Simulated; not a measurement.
**SrGa2: trial inputs**

Aim: change settings of a sound input for SrGa2 at random, sound and unsound, see how each run ends, and step back from each failure until it runs.

Method: DFT PBE, scalar-relativistic, plane waves, PAW for the reference; the trials change it, as their inputs show.

4 further runs of the same task are left out: 1 that didn't finish, 3 set aside as unsound or not needed.

## (1) The structure to begin with

It takes space group P6/mmm (No. 191, hexagonal). The conventional cell has a = 4.308 Å, b = 4.308 Å, c = 4.801 Å, α = 90.00°, β = 90.00°, γ = 120.00°. Around Sr (site symmetry 6/mmm) lie 12 Ga at 3.46 Å. Around Ga (site symmetry -6m2) lie 3 Ga at 2.49 Å.

Structure file:

```cif
data_structure
_symmetry_space_group_name_H-M 'P 1'
_symmetry_Int_Tables_number 1
_cell_length_a 4.3079
_cell_length_b 4.3079
_cell_length_c 4.8005
_cell_angle_alpha 90.000
_cell_angle_beta 90.000
_cell_angle_gamma 120.000
_cell_volume 77.15
loop_
_atom_site_label
_atom_site_type_symbol
_atom_site_fract_x
_atom_site_fract_y
_atom_site_fract_z
_atom_site_occupancy
Sr1 Sr 0.00000 0.00000 0.00000 1
Ga1 Ga 0.33333 0.66667 0.50000 1
Ga2 Ga 0.66667 0.33333 0.50000 1
```

Source of the structure: the Materials Project (structure only). It is taken as it stands there.

## (2) The reference input

input.yaml

```yaml
crystal:
  lattice:
    - [4.3078587094, 0.0, 0.0]
    - [-2.1539293547, 3.7307150782, 0.0]
    - [0.0, 0.0, 4.80054429]
  atoms:
    - { symbol: Sr, position: [0.0, 0.0, 0.0] }
    - { symbol: Ga, position: [0.33333333, 0.66666667, 0.5] }
    - { symbol: Ga, position: [0.66666667, 0.33333333, 0.5] }
basis:
  ecutwfc: 420
kpoints:
  mp_grid: { grid: [6, 6, 4] }
hamiltonian:
  xc: pbe
scf:
  occupations: { method: gaussian, width: 0.1 }
output:
  forces: true
  stress: true
  eigenvalues: true
```

Its results, from an earlier run: -3703.9077 eV/atom at zero smearing, pressure 1.11 GPa, largest force 0.000 eV/Å, no gap on the mesh, in 7 SCF cycles and 7.8 s.

Settings here are deliberately varied, not converged. Energies are extrapolated to zero smearing. Many trials also carry a cap on SCF cycles, which stays when other changes are undone.

## (3) Trial 1

input.yaml

```yaml
crystal:
  lattice:
    - [4.3078587094, 0.0, 0.0]
    - [-2.1539293547, 3.7307150782, 0.0]
    - [0.0, 0.0, 4.80054429]
  atoms:
    - { symbol: Sr, position: [0.0, 0.0, 0.0] }
    - { symbol: Ga, position: [0.3333333333, 0.6666666667, 0.5] }
    - { symbol: Ga, position: [0.6666666667, 0.3333333333, 0.5] }
basis:
  ecutwfc: 280
kpoints:
  mp_grid: { grid: [6, 6, 4] }
hamiltonian:
  xc: pbe
scf:
  occupations: { method: gaussian, width: 0.1 }
output:
  forces: true
  stress: true
  eigenvalues: true
magnetization:
  spin_polarized: true
  initial_magnetization: 4.0
```

The run is started by

```
$ dft run input.yaml --threads 1 --pin off --max-ram 1331MiB --backend cpu --events-out ev --progress --plain --runs-dir out
```

Standard output, cut to the lines that bear on the results:

```text
Warning: basis.ecutwfc = 280 eV is below the records' recommended 420 eV, and the density's cutoff is lower with it unless basis.ecutrho_ratio is high enough to keep the records' density cutoff: compare with a run at a higher cutoff
Warning: RAYON_NUM_THREADS=1 ignored (pool sized by the plan → 1); use --threads N
[...]
Pseudopotentials: kind: paw
Pseudopotential: Sr, paw, valence charge 10, recommended cutoff 420 eV (normal), Sr.paw
Pseudopotential: Ga, paw, valence charge 13, recommended cutoff 420 eV (normal), Ga.paw
Functional definition: PBE
[...]
Crystal: 3 atoms, lattice volume = 77.151 Å³
Basis set: ecut = 280 eV, 823 PW (Γ), exchange–correlation on 48×48×54 points (8 copies of the dense FFT grid, shifted against one another)
Bands: 24, of which v1, the nominal top of the filled ones, is band 18 counted from 1 (17 counted from 0)
Symmetry: 24 space group operations
Space group: P6/mmm (ITA 191), of the structure as read, at distance tolerance 4.3e-5 Å
Magnetic group: BNS 191.233 (UNI 1463), of the structure as read, at distance tolerance 4.3e-5 Å
k-points: 21 of 144
[...]
Starting moments: Σ|m| = 4 μB on 3 of 3 sites
[...]
SCF iter   1: F=—  HF=-11106.163749 eV  |F-HF|=—  |Δ(HF+E_count)|=         —  Δρ=1.18e-1 (↑1.18e-1 ↓8.38e-2)  dr2=2.19e0  dr2_m=7.10e0  M=4.000 μB ∫|m|=4.000 μB  β_m=1.00  ethr=3.10e-3  ⟨swp⟩=6.2  Hψ=5119  notcnv=0
[...]
spin=Collinear: Kerker preconditioning applied to the charge; magnetization (m = ρ↑ − ρ↓) channel mixes plain (no charge-response kernel on spin).
[...]
spin-set hold released at iteration 7 (site moments contracting): the magnetisation degrees of freedom join the quasi-Newton model from the next iteration; the mixer history was flushed
[...]
SCF iter  17: F=-11111.068418 eV  HF=-11111.068418 eV  |F-HF|=9.09e-12  |Δ(HF+E_count)|=  2.06e-10  Δρ=9.07e-8 (↑5.52e-8 ↓9.07e-8)  dr2=1.46e-11  dr2_m=2.27e-12  M=0.000 μB ∫|m|=0.000 μB  ethr=1.76e-12  ⟨swp⟩=2.1  Hψ=1925  notcnv=0
[...]
WARN: the starting moments were not kept: the SCF closed with an absolute magnetisation of 4.9e-6 μB, where they sum to 4 μB in size (3 sites). That is at most 0.1 of that sum. Measured as dr2_m measures the in/out step, that magnetisation stands 1.1e-12 eV from none, at or under the [...]
SCF converged after 17 iterations
Magnetization: 0.0000 μB (18.0000 up, 18.0000 down)
Absolute magnetization: 0.0000 μB (∫|ρ↑−ρ↓|, with the PAW one-centre terms)
Spin contamination: 0.0000 ħ² per cell (⟨S²⟩ above its minimum at these occupations)
Per-site moments (μB) at R_I (Å): [(6.789542030138957e-7, 1.425794097519425), (2.6173518907055316e-7, 1.0259466465124862), (2.617351890273266e-7, 1.0259466465124862)]
Free energy (F): -11111.068418 eV
[...]
E sigma→0 (E₀):  -11111.062453 eV
Entropy (-TS):   -0.011930 eV (-3.977 meV/atom)
Fermi energy:    8.069934 eV
[...]
--- Forces (eV/Å), atoms counted from 1 ---
  atom   1  Sr    -0.00000000     0.00000000     0.00000000
  atom   2  Ga     0.00000000    -0.00000000    -0.00000000
  atom   3  Ga     0.00000000     0.00000000     0.00000000
[...]
--- Stress (GPa, compression-positive) ---
        1.452775      -0.000000       0.000000
       -0.000000       1.452775       0.000000
        0.000000       0.000000       0.493140
  P = ⅓ Tr σ = 1.1329 GPa (11.329 kbar)
--- Band table (eV; the first three rows and the last of 42) ---
  k-point 0 ↑: bands = ["-27.3139", "-9.3453", "-9.2834", "-9.2834", "-6.8638", "-6.7635", "-6.7635", "-6.7598", "-6.7598", "-6.6007", "-6.6007", "-6.5263", "-6.5263", "-6.5081", "-0.8505", "7.3511", "8.3073", "8.3073", "8.4588", "9.2312", "12.3299", "12.3299", "12.6420", "12.6420"]
[...]
```

Run time: 11 s. Hardware: 1 thread of an x86-64 CPU, shared host; peak memory 0.33 GiB.

The run converges in 17 SCF iterations on 21 irreducible k-points: energy 220 meV per atom above the reference, pressure 1.13 GPa, no gap on the mesh, cell moment 0.00 μB. It warns that the cutoff lies under the recommended one; that the starting moments were lost.

## (4) Trial 2

input.yaml

```yaml
crystal:
  lattice:
    - [4.3078587094, 0.0, 0.0]
    - [-2.1539293547, 3.7307150782, 0.0]
    - [0.0, 0.0, 4.80054429]
  atoms:
    - { symbol: Sr, position: [0.0, 0.0, 0.0] }
    - { symbol: Ga, position: [0.3333333333, 0.6666666667, 0.5] }
    - { symbol: Ga, position: [0.6666666667, 0.3333333333, 0.5] }
basis:
  ecutwfc: 420
kpoints:
  mp_grid: { kspacing: 0.62 }
hamiltonian:
  xc: pbe
  hubbard: { sites: [{ species: Ga, l: d, u_eff: 2.8 }] }
scf:
  occupations: { method: gaussian, width: 0.1 }
output:
  forces: true
  stress: true
  eigenvalues: true
```

The run is started by

```
$ dft run input.yaml --threads 1 --pin off --max-ram 1331MiB --backend cpu --events-out ev --progress --plain --runs-dir out
```

Standard output, cut to the lines that bear on the results:

```text
Warning: RAYON_NUM_THREADS=1 ignored (pool sized by the plan → 1); use --threads N
Sr: projections on atomic orbitals take those of the free atom [Ar 3d10] 4s2 4p6 5s2, of charge +0.00 (hamiltonian.pseudopotentials.projection_atoms); the dataset's partial waves leave at most 2.8e-6 of an orbital's norm unspanned inside its sphere
Ga: projections on atomic orbitals take those of the free atom [Ar] 3d10 4s2 4p1, of charge +0.00 (hamiltonian.pseudopotentials.projection_atoms); the dataset's partial waves leave at most 1.1e-6 of an orbital's norm unspanned inside its sphere
[...]
Pseudopotentials: kind: paw
Pseudopotential: Sr, paw, valence charge 10, recommended cutoff 420 eV (normal), Sr.paw
Pseudopotential: Ga, paw, valence charge 13, recommended cutoff 420 eV (normal), Ga.paw
Functional definition: PBE
[...]
Crystal: 3 atoms, lattice volume = 77.151 Å³
[...]
k-points: 6 of 27
[...]
SCF iter   1: F=—  HF=-11111.845582 eV  |F-HF|=—  |Δ(HF+E_count)|=         —  Δρ=3.93e-2  dr2=1.53e0  ethr=3.10e-3  ⟨swp⟩=7.0  Hψ=753  notcnv=0
[...]
SCF iter   8: F=-11111.330833 eV  HF=-11111.330833 eV  |F-HF|=5.11e-9  |Δ(HF+E_count)|=   3.51e-7  Δρ=4.65e-6  dr2=1.64e-8  ethr=2.78e-10  ⟨swp⟩=7.8  Hψ=734  notcnv=0
[...]
SCF converged after 8 iterations
Free energy (F): -11111.330833 eV
[...]
E sigma→0 (E₀):  -11111.326138 eV
Entropy (-TS):   -0.009390 eV (-3.130 meV/atom)
Fermi energy:    8.549209 eV
[...]
--- Forces (eV/Å), atoms counted from 1 ---
  atom   1  Sr    -0.00000000    -0.00000000     0.00000000
  atom   2  Ga    -0.00000000    -0.00000000    -0.00000000
  atom   3  Ga     0.00000000     0.00000000     0.00000000
[...]
--- Stress (GPa, compression-positive) ---
        0.728494      -0.000000       0.000000
       -0.000000       0.728494       0.000000
        0.000000       0.000000       0.724593
  P = ⅓ Tr σ = 0.7272 GPa (7.272 kbar)
--- Band table (eV; the first three rows and the last of 6) ---
[... band rows left out ...]
[...]
Occupation matrices written to <dir>
```

Run time: 6.1 s. Hardware: 1 thread of an x86-64 CPU, shared host; peak memory 0.33 GiB.

The run converges in 8 SCF iterations on 6 irreducible k-points: pressure 0.73 GPa, no gap on the mesh. It warns that the count of filled bands differs between k-points. Under a U the state reached may not be the lowest.

## (5) Trial 3

input.yaml

```yaml
crystal:
  lattice:
    - [4.3078587094, 0.0, 0.0]
    - [-2.1539293547, 3.7307150782, 0.0]
    - [0.0, 0.0, 4.80054429]
  atoms:
    - { symbol: Sr, position: [0.0, 0.0, 0.0] }
    - { symbol: Ga, position: [0.3333333333, 0.6666666667, 0.5] }
    - { symbol: Ga, position: [0.6666666667, 0.3333333333, 0.5] }
basis:
  ecutwfc: 0
kpoints:
  mp_grid: { grid: [6, 6, 4] }
hamiltonian:
  xc: pbe
scf:
  occupations: { method: tetrahedron }
  algorithm: direct_min
  max_iter: 81
output:
  forces: true
  stress: true
  eigenvalues: true
```

The run is started by

```
$ dft run input.yaml --threads 1 --pin off --max-ram 1331MiB --backend cpu --events-out ev --progress --plain --runs-dir out
```

Standard output:

```text
Error: inconsistent input (scf.algorithm, scf.occupations.method): direct minimisation with tetrahedron occupations — the free energy that is minimised is that of smeared or fixed occupations, and a tetrahedron fill has neither; use a smearing scheme or fixed occupations, or the default algorithm without scf.convergence.dm_fallback
```

It took 0.06 s on 1 thread, shared host; peak memory 0.05 GiB.

The program refuses the input.

## (6) Trial 3, with the solver set back

Changes to input.yaml since step 5:

```diff
@@ -17,3 +17,2 @@
   occupations: { method: tetrahedron }
-  algorithm: direct_min
   max_iter: 81
```

The run is started by

```
$ dft run input.yaml --threads 1 --pin off --max-ram 1331MiB --backend cpu --events-out ev --progress --plain --runs-dir out
```

Standard output:

```text
Error: invalid value for `basis.ecutwfc`: must be finite and > 0; got 0 eV
```

Wall time 0.21 s (1 thread, shared host); peak memory 0.08 GiB.

The program refuses the input.

(Part 1 of 2 ends here.)
